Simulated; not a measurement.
# Relaxing HfIr3

Level of theory: DFT PBEsol, scalar-relativistic, plane waves, PAW. Run with 420 eV cutoff, 12×12×12 k-mesh, Gaussian smearing of 0.10 eV, no spin polarisation.

What was changed: relaxed at 60 GPa.

Spin–orbit coupling is left out, which can shift energies with elements as heavy as these.

Other phases may be more stable at this pressure.

Command:

```bash
dft run input.yaml --threads 1 --pin off --max-ram 2560MiB --backend cpu --events-out ev --progress --plain --runs-dir out
```

Input:

```yaml
crystal:
  lattice:
    - [3.7382890672, 0.0, 0.0]
    - [0.0, 3.7382890672, 0.0]
    - [0.0, 0.0, 3.7382890672]
  atoms:
    - { symbol: Hf, position: [0.0, 0.0, 0.0] }
    - { symbol: Ir, position: [0.0, 0.5, 0.5] }
    - { symbol: Ir, position: [0.5, 0.0, 0.5] }
    - { symbol: Ir, position: [0.5, 0.5, 0.0] }
basis:
  ecutwfc: 420
kpoints:
  mp_grid: { grid: [12, 12, 12] }
hamiltonian:
  xc: pbesol
scf:
  occupations: { method: gaussian, width: 0.1 }
output:
  forces: true
  stress: true
  eigenvalues: true
relax:
  adjacent_minimum: "off"
  f_tol: 0.008
  max_steps: 50
  cell: { stress_tol: 0.08, p_target: 60.0 }
```

F is the free energy. Steps run on the plane waves of an earlier cell, but the last one, and at times one on the way, on a freshly chosen basis, so a repeated geometry can differ a little in energy. The relaxation lowers the enthalpy F + PV at the target pressure, so F itself can rise.

Steps:

```tsv
step	F − F(1) (eV)	largest force component (eV/Å)	V (Å³/atom)	P (GPa)
1	0.0000	0.000	13.060	62.44
2	-0.2565	0.000	13.236	54.99
3	-0.0868	0.000	13.117	59.97
4	-0.0870	0.000	13.117	59.96
```

Relaxed structure:

```yaml
crystal:
  lattice:
    - [3.74371, 0.00000, 0.00000]
    - [0.00000, 3.74371, 0.00000]
    - [0.00000, 0.00000, 3.74371]
  atoms:
    - { symbol: Hf, position: [0.00000, 0.00000, 0.00000] }
    - { symbol: Ir, position: [0.00000, 0.50000, 0.50000] }
    - { symbol: Ir, position: [0.50000, 0.00000, 0.50000] }
    - { symbol: Ir, position: [0.50000, 0.50000, 0.00000] }
```

Symmetry: Pm-3m, No. 221, cubic system. The conventional cell has a = 3.744 Å, b = 3.744 Å, c = 3.744 Å, α = 90.00°, β = 90.00°, γ = 90.00°. Hf (site symmetry m-3m) has 12 Ir at 2.65 Å as nearest neighbours. Ir (site symmetry 4/mmm) is surrounded by 4 Hf at 2.65 Å and 8 Ir at 2.65 Å.

The run converged. It took 41 s on 1 thread of Arm Neoverse V2, with other jobs on the host, peak memory 0.45 GiB.